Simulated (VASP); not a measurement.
Write the native input for VASP 6.6.1 that does the following.

```
Task                   : single point
Functional             : PBE
Potentials or basis    : VASP PAW PBE potentials, release 64 (Zn, Hg, Te)
Cutoff                 : 520 eV
k mesh                 : 4 × 4 × 2
Occupations            : gaussian, width 0.1 eV
Spin                   : no spin polarisation
Dipole correction      : no
Further INCAR settings : ALGO = Normal; EDIFF = 1e-06; NBANDS = 26
```

The structure of ZnHgTe2 lies in POSCAR:

```
ZnHgTe2
1.0
    4.4730647900      0.0000000000      0.0000000000
    0.0000000000      4.4730647900      0.0000000000
    0.0000000000      0.0000000000      6.3800597100
Zn Hg Te
1 1 2
Direct
    0.5000000000      0.5000000000      0.5000000000
    0.0000000000      0.0000000000      0.0000000000
    0.0000000000      0.5000000000      0.2722806900
    0.5000000000      0.0000000000      0.7277193100
```

The cell comes from a database or a generator and needn't be the stable form of this composition.

One way to write it, as run:

INCAR

```
PREC = Accurate
ENCUT = 520
EDIFF = 1E-6
ISMEAR = 0
SIGMA = 0.1
LREAL = False
LASPH = True
NELM = 100
ALGO = Normal
ISIF = 2
LWAVE = False
LCHARG = False
GGA = PE
NBANDS = 26
```

KPOINTS

```
regular mesh
0
Gamma
  4 4 2
```

Potentials or basis: VASP PAW PBE potentials, release 64 (Zn, Hg, Te).

The run is started by

```sh
$ cat potpaw_PBE.64/Zn/POTCAR potpaw_PBE.64/Hg/POTCAR potpaw_PBE.64/Te/POTCAR > POTCAR
$ mpirun -np 1 vasp_std > vasp.out
```

Results of the run:

The pressure is 1.6 GPa and the band gap on the k mesh is 0.05 eV, direct.

Caveat: the k mesh is coarse (spacing up to 0.49 Å⁻¹), so the values aren't converged; spin-orbit coupling is left out, which moves the levels of the heavy elements.

Run time: 18 s on 1 thread of Intel(R) Xeon(R) 6975P-C (Granite Rapids), with other jobs on the host, peak memory 0.25 GiB.
